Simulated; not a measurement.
# La4Sb3, one structure, two calculations

Cell: a computed structure from the Materials Project (it need not be an observed phase), taken as it stands.

Space group I-43d (No. 220); a = 9.7205 Å.

```
site  Wyckoff  site symmetry       x       y       z
  La      16c            .3.  0.9296  0.4296  0.0704
  Sb      12a           -4..  0.0000  0.7500  0.1250
```

One atom of each set is listed; the run and its k-mesh use a cell of 14 atoms with edges of 8.42, 8.42, 8.42 Å.

First run. The numbers come from a DFT calculation (PBE, plane waves and PAW, scalar-relativistic, 420 eV cutoff, Γ-centred 5×5×5 k-points, Fermi–Dirac smearing 0.05 eV).

```
site  V_zz (10²¹ V/m²)     η
  La             -4.78  0.00
  Sb              7.52  0.00
```

Second run. The same atoms and settings, except that the cutoff is 550 eV.

(1) Given the first result, estimate the second.

Results:

(1) 

| site | V_zz | η | change of V_zz |
| --- | --- | --- | --- |
| La | -4.78 | 0.00 | 0.00 |
| Sb | 7.52 | 0.00 | 0.00 |

No V_zz moves by more than 0.01.

The run finds no gap above 0.1 eV (a metal, or nearly one), so the gradients can move by 10 % or more with the k-mesh. Without spin–orbit coupling (the program notes it for La and Sb) the gradients can shift by some per cent, and by up to a factor of two, as the program warns. With these PAW files V_zz is typically within 2 to 3 % of all-electron values, but misses above 10 % occur on Sb.

Of two timed runs behind this (inputs of 14 atoms), the shorter took 1.7 min of wall time and the longer 2.6 min, on one thread of Arm Neoverse V2. Launch command: `dft run input.yaml --threads 1 --pin off --max-ram 2560MiB --backend cpu --events-out ev --progress --plain --runs-dir out`. The hosts were shared, so the times are rough. The program was a development build.
